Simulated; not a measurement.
# SiO2 (P4_2/mnm): convergence with k mesh

Aim: find how far k mesh must go before the results for SiO2 settle, at PBE. This setting moves, with any that are tied to it; all else stays.

Program: an electronic-structure code. These are calculated values, not measurements. Logs are shortened: lines on timing, memory, paths and dates and some standing lists are left out, and cuts for length are marked.

## Step 1: Starting point

Symmetry: P4_2/mnm, No. 136, tetragonal system. Conventional cell: a = 4.233 Å, b = 4.233 Å, c = 2.693 Å, α = 90.00°, β = 90.00°, γ = 90.00°. Si (site symmetry mmm) has 6 O at 1.78 to 1.84 Å as nearest neighbours. Around O (site symmetry m2m) lie 3 Si at 1.78 to 1.84 Å.

The cell comes from a database or a generator and needn't be the stable form of this composition.

## Step 2: With k mesh 2 × 2 × 3

input.yaml

```yaml
crystal:
  lattice:
    - [4.233169, 0.0, 0.0]
    - [0.0, 4.233169, 0.0]
    - [0.0, 0.0, 2.693495]
  atoms:
    - { symbol: Si, position: [0.0, 0.0, 0.0] }
    - { symbol: Si, position: [0.5, 0.5, 0.5] }
    - { symbol: O, position: [0.806839, 0.193161, 0.5] }
    - { symbol: O, position: [0.306839, 0.306839, 0.0] }
    - { symbol: O, position: [0.193161, 0.806839, 0.5] }
    - { symbol: O, position: [0.693161, 0.693161, 0.0] }
hamiltonian:
  xc: pbe
  pseudopotentials: { kind: paw }
kpoints:
  mp_grid: { grid: [2, 2, 3] }
scf:
  occupations: { method: cold, width: 0.1 }
output:
  forces: true
  stress: true
  eigenvalues: true
```

Potentials or basis: built-in PAW.

Command:

```console
$ dft run input.yaml --threads 2 --pin off --max-ram 5632MiB --backend cpu --events-out ev --progress --plain --runs-dir out
```

What it wrote:

```text
Warning: RAYON_NUM_THREADS=2 ignored (pool sized by the plan → 2); use --threads N
Engine: dft, aarch64-unknown-linux-gnu
Pseudopotentials: kind: paw
Pseudopotential: Si, paw, valence charge 4, recommended cutoff 420 eV (normal), Si.paw
Pseudopotential: O, paw, valence charge 6, recommended cutoff 420 eV (normal), O.paw
Functional definition: PBE
  parameter kappa = 0.804
  parameter beta = 0.06672455060314922
  exchange = pbe_x(kappa = kappa, mu = beta*pi^2/3)
  correlation = pbe_c(beta = beta)
Crystal: 6 atoms, lattice volume = 48.267 Å³
Basis set: ecut = 420 eV, 961 PW (Γ), exchange–correlation on 60×60×40 points (8 copies of the dense FFT grid, shifted against one another)
Bands: 22, of which v1, the nominal top of the filled ones, is band 16 counted from 1 (15 counted from 0)
Symmetry: 16 space group operations
Space group: P42/mnm (ITA 136), of the structure as read, at distance tolerance 3.6e-5 Å
k-points: 6 of 12
Non-local potential: Si, projectors of the file, l = 0: 2, l = 1: 2, l = 2: 2
Non-local potential: O, projectors of the file, l = 0: 2, l = 1: 2, l = 2: 1
PAW form: soft (Blöchl's): semilocal exchange-correlation on the pseudo side does not see the compensation charge
PAW one-centre angular grid: Si, 110 points (default); XC on 64 Gauss nodes
PAW one-centre angular grid: O, 110 points (default); XC on 64 Gauss nodes
Initial density: superposition of atomic densities (neutral atoms: chi_scale 0, normalization atom), corrected by the library's trained network
Initial wavefunctions: pseudopotential atomic-orbital guess
Functional: x = pbe(κ = 0.804, μ = 0.2195149727645171), c = pbe(β = 0.06672455060314922)
SCF iter   1: F=—  HF=-3546.903503 eV  |F-HF|=—  |Δ(HF+E_count)|=         —  Δρ=3.67e-3  dr2=3.40e-3  ethr=1.77e-3  ⟨swp⟩=5.2  Hψ=692  notcnv=0
preconditioner: auto → none  [insulator: Δε(μ)=5.031 eV  Ē_g=18.316 eV  σ=0.100 eV  W_gap=1.00  n_scr=10 (ndim 8)  ℏωp=30.2 eV  f_vac=0.000  D(μ)=0.00/eV (n_scr^D=0)  ε∞_Penn≈3.7]
SCF iter   2: F=—  HF=-3546.904067 eV  |F-HF|=—  |Δ(HF+E_count)|=   5.64e-4  S|Δr|=    0.00e0  Δρ=1.87e-3  dr2=6.59e-4  ethr=1.06e-5  ⟨swp⟩=2.0  Hψ=272  notcnv=0
SCF iter   3: F=—  HF=-3546.904068 eV  |F-HF|=—  |Δ(HF+E_count)|=   8.20e-7  S|Δr|=    0.00e0  Δρ=8.42e-4  dr2=9.91e-5  ethr=2.06e-6  ⟨swp⟩=2.0  Hψ=187  notcnv=0
automatic band count: iteration 3 solves 21 bands in place of 22: the levels show a gap, and the empty bands left out lie too high to hold charge; the band table lists the bands solved (type scf.n_extra_bands for more)
SCF iter   4: F=—  HF=-3546.904133 eV  |F-HF|=—  |Δ(HF+E_count)|=   6.50e-5  S|Δr|=    0.00e0  Δρ=1.76e-4  dr2=5.43e-6  ethr=3.10e-7  ⟨swp⟩=2.2  Hψ=219  notcnv=0
SCF iter   5: F=—  HF=-3546.904138 eV  |F-HF|=—  |Δ(HF+E_count)|=   4.69e-6  S|Δr|=    0.00e0  Δρ=2.93e-5  dr2=1.64e-7  ethr=1.70e-8  ⟨swp⟩=2.2  Hψ=202  notcnv=0
SCF iter   6: F=-3546.904138 eV  HF=-3546.904138 eV  |F-HF|=2.06e-9  |Δ(HF+E_count)|=   7.22e-8  S|Δr|=    0.00e0  Δρ=2.88e-6  dr2=1.21e-9  ethr=3.13e-10  ⟨swp⟩=7.8  Hψ=597  notcnv=0
SCF 1 converged in 6 iterations: F = -3546.904138 eV  dr2 = 1.21e-9
SCF converged after 6 iterations
Stability not checked: this state was not tested for a lower state beside it, because cold or Methfessel-Paxton smearing, or corrected tetrahedra, fill the levels in a way that the test cannot read (fill_not_monotonic; see scf.lower_state_search)
Free energy (F): -3546.904138 eV
Harris-Foulkes:  -3546.904138 eV  (|F-HF|=2.06e-9)
Internal energy: -3546.904138 eV  (E = F + TS)
E sigma→0 (E₀):  -3546.904138 eV
Fermi energy:    12.605958 eV
Step filling:    the computed levels leave a gap of 5.0213 eV = 50.2 smearing widths at the electron count; against every level under it full and every level over it empty, smearing changes F+E_penalty+E_count by +4.17e-279 meV and its σ→0 estimate by -5.54e-274 meV
--- Per-component energies (eV) ---
  E_band       = 53.783749
  E_kinetic    = 810.872985
  E_local      = -1244.638711  (includes V_loc(G=0)·N_el)
  E_nonlocal   = 235.640483
  E_hartree    = 441.154606
  E_xc         = -410.954064
  E_vxc        = -478.317516  (∫ρ·V_xc dr)
  E_paw        = -1661.309472  (= ΣΔE_a)
  E_vpaw       = -152.093355  (= ΣTr[D̂ρ^β])
  E_aug_tail   = 0.010322  (compensation charges beyond the density's cutoff)
  E_ewald      = -1717.680287
  E_smearing   = 0.000000  (= −TS)
  E_closure    = 0.000000  (closes the sum)
  Σ components = -3546.904138   (vs F -3546.904138, Δ=0.00e0)
--- Forces (eV/Å), atoms counted from 1 ---
  atom   1  Si    -0.00000000     0.00000000    -0.00000000
  atom   2  Si     0.00000000    -0.00000000     0.00000000
  atom   3  O      0.01927881    -0.01927881     0.00000000
  atom   4  O      0.01927881     0.01927881    -0.00000000
  atom   5  O     -0.01927881     0.01927881    -0.00000000
  atom   6  O     -0.01927881    -0.01927881     0.00000000
  max |Σ_I F_I| component: 1.58e-30 eV/Å
--- Stress (GPa, compression-positive) ---
       -0.726224       0.000000      -0.000000
        0.000000      -0.726224      -0.000000
       -0.000000      -0.000000       1.156409
  P = ⅓ Tr σ = -0.0987 GPa (-0.987 kbar)
--- Band table (eV; the first three rows and the last of 6) ---
  k-point 0: bands = ["-12.1749", "-8.7156", "-8.7156", "-8.5414", "-0.5936", "3.8043", "3.8043", "4.0901", "4.8068", "5.0787", "7.0051", "7.0051", "7.5290", "9.1741", "9.1741", "10.0246", "15.0460", "16.6152", "18.3064", "18.3064", "21.1052"]
  k-point 1: bands = ["-10.8538", "-8.7152", "-8.1599", "-8.1599", "-0.2052", "2.5918", "3.2554", "4.1022", "4.1022", "4.9164", "4.9164", "5.0538", "5.5775", "8.1347", "8.1347", "8.6991", "17.5500", "19.8767", "20.5503", "21.9327", "21.9327"]
  k-point 2: bands = ["-10.9948", "-10.9948", "-8.2404", "-8.2404", "0.9528", "0.9528", "5.5945", "5.5945", "5.6793", "5.6793", "6.3242", "6.3242", "7.4154", "7.4154", "8.9832", "8.9832", "17.3133", "17.3133", "18.9000", "18.9000", "20.8162"]
  k-point 5: bands = ["-9.6575", "-9.6575", "-8.4040", "-8.4040", "0.3221", "0.3221", "2.9344", "2.9344", "5.3890", "5.3890", "5.4822", "5.4822", "8.3672", "8.3672", "8.3948", "8.3948", "17.3621", "17.3621", "21.1533", "21.1533", "21.8793"]
```

It took 0.38 s on 2 threads of Arm Neoverse V2, shared host; peak memory 0.26 GiB.

Results:

```
Free energy            : -3546.9041 eV
Pressure               : -0.1 GPa
Largest force          : 0.027 eV/Å
Band gap on the k mesh : 5.02 eV, direct
```

## Step 3: With k mesh 3 × 3 × 4

input.yaml: that of step 2 with these lines changed.

```diff
@@ -16,3 +16,3 @@
 kpoints:
-  mp_grid: { grid: [2, 2, 3] }
+  mp_grid: { grid: [3, 3, 4] }
 scf:
```

Potentials or basis: built-in PAW.

Command:

```console
$ dft run input.yaml --threads 2 --pin off --max-ram 5632MiB --backend cpu --events-out ev --progress --plain --runs-dir out
```

It took 0.46 s on 2 threads of Arm Neoverse V2, shared host; peak memory 0.26 GiB.

Results:

- Free energy: -3547.0025 eV
- Pressure: -0.1 GPa
- Largest force: 0.012 eV/Å
- Band gap on the k mesh: 5.03 eV, direct

## Step 4: With k mesh 3 × 3 × 5

input.yaml: that of step 3 with these lines changed.

```diff
@@ -16,3 +16,3 @@
 kpoints:
-  mp_grid: { grid: [3, 3, 4] }
+  mp_grid: { grid: [3, 3, 5] }
 scf:
```

Command:

```console
$ dft run input.yaml --threads 2 --pin off --max-ram 5632MiB --backend cpu --events-out ev --progress --plain --runs-dir out
```

It took 0.44 s on 2 threads of Arm Neoverse V2, shared host; peak memory 0.26 GiB.

Results:

```yaml
Free_energy: -3547.0155 eV
Pressure: -0.1 GPa
Largest_force: 0.012 eV/Å
Band_gap_on_the_k_mesh: 5.03 eV, direct
```

## Step 5: With k mesh 4 × 4 × 6

input.yaml: that of step 4 with these lines changed.

```diff
@@ -16,3 +16,3 @@
 kpoints:
-  mp_grid: { grid: [3, 3, 5] }
+  mp_grid: { grid: [4, 4, 6] }
 scf:
```

Command:

```console
$ dft run input.yaml --threads 2 --pin off --max-ram 5632MiB --backend cpu --events-out ev --progress --plain --runs-dir out
```

Wall time 0.79 s (2 threads of Arm Neoverse V2, shared host); peak memory 0.29 GiB.

What came out:

| Property | Result |
| --- | --- |
| Free energy | -3547.0180 eV |
| Pressure | -0.1 GPa |
| Largest force | 0.012 eV/Å |
| Band gap on the k mesh | 5.03 eV, direct |

## Step 6: With k mesh 5 × 5 × 7

input.yaml: that of step 5 with these lines changed.

```diff
@@ -16,3 +16,3 @@
 kpoints:
-  mp_grid: { grid: [4, 4, 6] }
+  mp_grid: { grid: [5, 5, 7] }
 scf:
```

Potentials or basis: built-in PAW.

Command:

```console
$ dft run input.yaml --threads 2 --pin off --max-ram 5632MiB --backend cpu --events-out ev --progress --plain --runs-dir out
```

It took 0.79 s on 2 threads of Arm Neoverse V2, shared host; peak memory 0.29 GiB.

Results (log left out):

```yaml
Free_energy: -3547.0187 eV
Pressure: -0.1 GPa
Largest_force: 0.012 eV/Å
Band_gap_on_the_k_mesh: 5.03 eV, direct
```

## Step 7: With k mesh 6 × 6 × 9

input.yaml: that of step 6 with these lines changed.

```diff
@@ -16,3 +16,3 @@
 kpoints:
-  mp_grid: { grid: [5, 5, 7] }
+  mp_grid: { grid: [6, 6, 9] }
 scf:
```

Command:

```console
$ dft run input.yaml --threads 2 --pin off --max-ram 5632MiB --backend cpu --events-out ev --progress --plain --runs-dir out
```

It took 1.4 s on 2 threads of Arm Neoverse V2, shared host; peak memory 0.31 GiB.

Results (log left out):

```yaml
Free_energy: -3547.0189 eV
Pressure: -0.1 GPa
Largest_force: 0.012 eV/Å
Band_gap_on_the_k_mesh: 5.03 eV, direct
```

## Step 8: With k mesh 7 × 7 × 11

input.yaml: that of step 7 with these lines changed.

```diff
@@ -16,3 +16,3 @@
 kpoints:
-  mp_grid: { grid: [6, 6, 9] }
+  mp_grid: { grid: [7, 7, 11] }
 scf:
```

Command:

```console
$ dft run input.yaml --threads 2 --pin off --max-ram 5632MiB --backend cpu --events-out ev --progress --plain --runs-dir out
```

Wall time 1.7 s (2 threads of Arm Neoverse V2, shared host); peak memory 0.32 GiB.

It converged, with:

| Property | Result |
| --- | --- |
| Free energy | -3547.0188 eV |
| Pressure | -0.1 GPa |
| Largest force | 0.012 eV/Å |
| Band gap on the k mesh | 5.03 eV, direct |

## Step 9: With k mesh 9 × 9 × 13

input.yaml: that of step 8 with these lines changed.

```diff
@@ -16,3 +16,3 @@
 kpoints:
-  mp_grid: { grid: [7, 7, 11] }
+  mp_grid: { grid: [9, 9, 13] }
 scf:
```

Potentials or basis: built-in PAW.

Command:

```console
$ dft run input.yaml --threads 2 --pin off --max-ram 5632MiB --backend cpu --events-out ev --progress --plain --runs-dir out
```

Wall time 2.7 s (2 threads of Arm Neoverse V2, shared host); peak memory 0.35 GiB.

It converged, with:

```yaml
Free_energy: -3547.0188 eV
Pressure: -0.1 GPa
Largest_force: 0.011 eV/Å
Band_gap_on_the_k_mesh: 5.03 eV, direct
```

## Step 10: With k mesh 10 × 10 × 16

input.yaml: that of step 9 with these lines changed.

```diff
@@ -16,3 +16,3 @@
 kpoints:
-  mp_grid: { grid: [9, 9, 13] }
+  mp_grid: { grid: [10, 10, 16] }
 scf:
```

Command:

```console
$ dft run input.yaml --threads 2 --pin off --max-ram 5632MiB --backend cpu --events-out ev --progress --plain --runs-dir out
```

Run time: 4.8 s. Hardware: 2 threads of Arm Neoverse V2, shared host; peak memory 0.41 GiB.

The run converged. Its results:

```yaml
Free_energy: -3547.0187 eV
Pressure: -0.1 GPa
Largest_force: 0.012 eV/Å
Band_gap_on_the_k_mesh: 5.03 eV, direct
```

## Step 11: Result

```tsv
k mesh	energy less the tightest run, at zero smearing (meV/atom)	largest force (eV/Å)	gap on the mesh (eV)	SCF cycles	CPU time (s)	peak memory (GiB)
2 × 2 × 3	19.09	0.027	5.021	6	0.65	0.26
3 × 3 × 4	2.69	0.012	5.030	6	0.79	0.26
3 × 3 × 5	0.53	0.012	5.031	6	0.77	0.26
4 × 4 × 6	0.12	0.012	5.031	6	1.5	0.29
5 × 5 × 7	0.00	0.012	5.032	6	1.5	0.29
6 × 6 × 9	-0.04	0.012	5.032	6	2.7	0.31
7 × 7 × 11	-0.02	0.012	5.032	6	3.2	0.32
9 × 9 × 13	-0.02	0.011	5.032	6	5.3	0.35
10 × 10 × 16	0.00	0.012	5.032	6	9.4	0.41
```

Against the tightest run, the energy stays within 1 meV/atom from 3 × 3 × 5 on; the largest force stays within 0.005 eV/Å from 3 × 3 × 4 on; the gap on the mesh stays within 0.01 eV from 3 × 3 × 4 on. Meshes of other sizes hit other points, so gaps and Fermi surfaces needn't settle smoothly. The tightest run that finished is the yardstick and may itself not be fully converged.
